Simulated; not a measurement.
# In2Bi: convergence with ecutrho ratio

The system is In2Bi.

```
Bi In
1.0
     5.61230    0.00000    0.00000
    -2.80615    4.86040    0.00000
     0.00000    0.00000    3.30841
Bi In
1 2
Direct
  0.99557 0.00524 0.99327
  0.33662 0.67631 0.49620
  0.66389 0.33611 0.50275
```

The cell comes from a database or a generator and needn't be the stable form of this composition.

The cell isn't the ideal one: atoms moved at random, drawn with an rms of 0.05 Å.

```yaml
Program: an electronic-structure code
Task: convergence study
Functional: LDA
Potentials_or_basis: built-in PAW
Cutoff: 420 eV
Density_cutoff: 1680 eV
k_mesh: 4 × 4 × 6
Occupations: methfessel-paxton, width 0.1 eV
Spin: no spin polarisation
```

These are the settings of the first run; the series varies ecutrho ratio, with any setting tied to it.

Hardware: 2 threads of Arm Neoverse V2, on a shared host.

```tsv
ecutrho ratio	energy less the tightest run, at zero smearing (meV/atom)	SCF cycles	CPU time (s)	peak memory (GiB)
4	-0.01	6	8.8	0.36
5	0.00	6	9	0.36
6	0.00	6	9.1	0.37
8	0.00	6	9	0.39
10	0.00	6	9.1	0.41
12	0.00	6	9.4	0.44
```

Against the tightest run, the energy stays within 1 meV/atom from 4 on. The tightest run that finished is the yardstick and may itself not be fully converged.
